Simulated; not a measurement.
SbAs:

```
Sb As
1.0
     2.03271    1.17359    3.71659
    -2.03271    1.17359    3.71659
     0.00000   -2.34718    3.71659
Sb As
1 1
Direct
  0.77090 0.77090 0.77090
  0.22910 0.22910 0.22910
```

The cell is a database's computed one.

```yaml
Program: an electronic-structure code
Task: relaxation of cell and atoms
Functional: LDA
Potentials_or_basis: built-in PAW
Cutoff: "420 eV (not typed: the program's choice for these potentials)"
k_mesh: 8 × 8 × 8
Occupations: fermi-dirac, width 0.05 eV
Spin: no spin polarisation
```

At the start: volume 26.60 Å³/atom.

Question: Where does the relaxation end?

Answer: It ends after 8 steps and the volume is 24.51 Å³/atom (-7.9 %); space group R3m (No. 160, to 0.05 Å).

Step by step:
```csv
step,energy change (eV),largest force (eV/Å),volume (Å³)
1,0.0000,0.0017,53.20
2,-0.0291,0.0838,47.40
3,-0.0468,0.0242,49.40
4,-0.0496,0.0437,49.25
5,-0.0501,0.0056,49.03
6,-0.0492,0.0055,49.03
7,-0.0492,0.0001,49.02
8,-0.0492,0.0001,49.02
```

Final structure:
```cif
data_structure
_symmetry_space_group_name_H-M 'P 1'
_symmetry_Int_Tables_number 1
_cell_length_a 4.1861
_cell_length_b 4.1861
_cell_length_c 4.1861
_cell_angle_alpha 57.607
_cell_angle_beta 57.607
_cell_angle_gamma 57.607
_cell_volume 49.02
loop_
_atom_site_label
_atom_site_type_symbol
_atom_site_fract_x
_atom_site_fract_y
_atom_site_fract_z
_atom_site_occupancy
Sb1 Sb 0.76646 0.76646 0.76646 1
As1 As 0.23354 0.23354 0.23354 1
```

Caveat: the plane-wave basis is chosen anew once the cell has moved, so the energies of steps on either side of that aren't comparable; the PAW data sets come from PBE, with cores solved anew for the run's functional, which leaves a small shift of forces and pressure.

Time and hardware: the LDA cell relaxation behind this (2 atoms in its input) took 17 s of wall time on 2 threads of AMD EPYC 7B13 (Zen 3), with a peak memory of 0.44 GiB. Launch command: `dft run input.yaml --threads 2 --pin off --max-ram 5120MiB --backend cpu --events-out ev --progress --plain --runs-dir out`. The host was shared, so the time is rough. The program was a development build.
